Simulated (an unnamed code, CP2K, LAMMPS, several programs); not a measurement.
Energy against volume for SiO2 (from a published structure), at fixed shape and fractional coordinates, computed by several methods (PBE and r2SCAN, where shown, with plane waves in the unnamed code); the cell shown is that of r2SCAN. With free coordinates or axes held, a curve is too stiff, and on another method's shape its minimum isn't the method's own volume. The symmetry is P3_221 (No. 154, trigonal); a = 4.920 Å, c = 5.415 Å in the conventional setting, 12.61 Å³ an atom. Around Si lie 4 O at 1.61–1.62 Å; around O lie 2 Si at 1.61–1.62 Å. Spin-unpolarised calculation; the starting structure is a published one, and the numbers are computed. Energies count from each curve's lowest point; fits are third-order Birch-Murnaghan.

Space group P3_221 (No. 154). a = 4.920 Å, b = 4.920 Å, c = 5.415 Å, α = 90.00°, β = 90.00°, γ = 120.00°

| atom | site | symmetry | x | y | z |
| --- | --- | --- | --- | --- | --- |
| Si | 3a | .2. | 0.4689 | 0.0000 | 0.6667 |
| O | 6c | 1 | 0.4131 | 0.2692 | 0.7845 |

light PBE (260 eV, its own mesh), on the shape of the cell shown:

| V (Å³/atom) | E (meV/atom) |
| --- | --- |
| 11.603 | 129.71 |
| 12.108 | 57.51 |
| 12.612 | 9.89 |
| 13.117 | 13.77 |
| 13.621 | 0.00 |
| 14.126 | 64.16 |

The points scatter about a smooth fit, as a low cutoff and a light mesh can make them, so no fit is quoted.

Q: SiO.tersoff (LAMMPS), on the shape of its own relaxed cell, gives
```csv
V (Å³/atom),E (meV/atom)
12.913,27.01
13.325,6.42
13.737,0.00
14.150,5.81
14.562,22.17
```
What equilibrium volume and bulk modulus follow?

A: V₀ = 13.74 Å³ an atom and B₀ = 158 GPa.

PBE/SZV (CP2K), on the shape of the cell shown:

| V (Å³/atom) | E (meV/atom) |
| --- | --- |
| 11.099 | 627.07 |
| 11.855 | 357.74 |
| 12.612 | 176.02 |
| 13.369 | 62.60 |
| 14.126 | 0.00 |

The lowest point is an end point, so the minimum isn't bracketed.

Q: PBE, on the shape of its own relaxed cell, gives
```csv
V (Å³/atom),E (meV/atom)
12.549,29.91
12.949,7.17
13.350,0.00
13.750,6.31
14.151,24.07
```
What equilibrium volume and bulk modulus follow?

A: V₀ = 13.35 Å³ an atom and B₀ = 178 GPa.

Q: SiO.1997.vashishta (LAMMPS), on the shape of its own relaxed cell, gives
```tsv
V (Å³/atom)	E (meV/atom)
11.827	9.74
12.204	2.27
12.582	0.00
12.959	1.98
13.337	7.42
```
What equilibrium volume and bulk modulus follow?

A: V₀ = 12.58 Å³ an atom and B₀ = 60 GPa.

Wall time of the runs with 9 atoms in the input, where recorded: PBE single point in the unnamed code (11 runs), 0.54 to 3.7 s each on 2 threads. They ran on Arm Neoverse V2. The times give a sense of scale. The hosts were shared with other jobs. The unnamed code was a development build.
